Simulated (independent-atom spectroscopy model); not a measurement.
**Microprobe k-ratios of Sr₃SnO**

Material: Sr₃SnO, density 4.918 g/cm³ (from a cell in the Crystallography Open Database). k-ratios are calculated against notional pure-element standards by Monte Carlo with 8000 tracks; absorption is included, secondary fluorescence is not, and H to Be give no line. Absorption of lines under 1 keV comes from tables that are poor there, so their k-ratios are uncertain by tens of per cent; lines near an edge of the matrix are ill-defined too.

Beam 10 keV at normal incidence, take-off angle 40°.

| line | mass share (%) | k-ratio | k / mass fraction | escaping fraction | mean depth (nm) |
| --- | --- | --- | --- | --- | --- |
| Sr Lα | 66.1 | 0.630 | 0.95 | 0.85 | 180 |
| Sn Lα | 29.9 | 0.267 | 0.89 | 0.91 | 150 |
| O Kα | 4.0 | 0.0207 | 0.51 | 0.30 | 200 |

Run: 0.55 s of CPU time on 1 thread of Intel(R) Xeon(R) Processor @ 2.60GHz (shared host), peak memory 0.87 GiB. The time includes the standards where they had not yet been cached.
